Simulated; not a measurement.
Runs of the program on HfO2. Symmetry: P4_2/nmc, No. 137, tetragonal system. The conventional cell has a = 3.558 Å, b = 3.558 Å, c = 5.172 Å, α = 90.00°, β = 90.00°, γ = 90.00°. Hf (site symmetry -4m2) is surrounded by 4 O at 2.05 Å. O (site symmetry 2mm) is surrounded by 2 Hf at 2.05 Å. Measurements of this composition are mostly on another form, of space group No. 14.

| level | gap on the mesh (eV) | pressure (GPa) | largest force (eV/Å) |
| --- | --- | --- | --- |
| r2SCAN | (c) | 4.1 | 0.06 |
| PBEsol | 4.65 | 1.9 | 0.09 |
| LDA | (a) | -4.6 | 0.03 |
| PBE | 4.77 | 10.0 | (b) |

Alike in all rows: task band structure; potentials or basis all-electron LAPW, scalar-relativistic; no spin polarisation; cell as given; k mesh 8 × 8 × 5; cutoff (eV) 409; smearing fermi-dirac 0.05 eV; basis error allowed 0.002 eV/atom.

Task: Fill in the values left out.

Result: (a) 4.56; (b) 0.14; (c) 5.31.

Caveats: spin-orbit coupling is left out, which moves the levels of the heavy elements.

A k mesh can miss the band edges, and the runs leave out spin-orbit coupling on Hf.

Wall times with 6 atoms in the input: PBEsol band structure, 19 s; r2SCAN band structure, 20 s; LDA band structure, 20 s; PBE band structure, 21 s. They ran on 4 threads of Intel Xeon 6975P-C (Granite Rapids). This isn't a like-for-like benchmark. The hosts were shared, and the program was a development build.
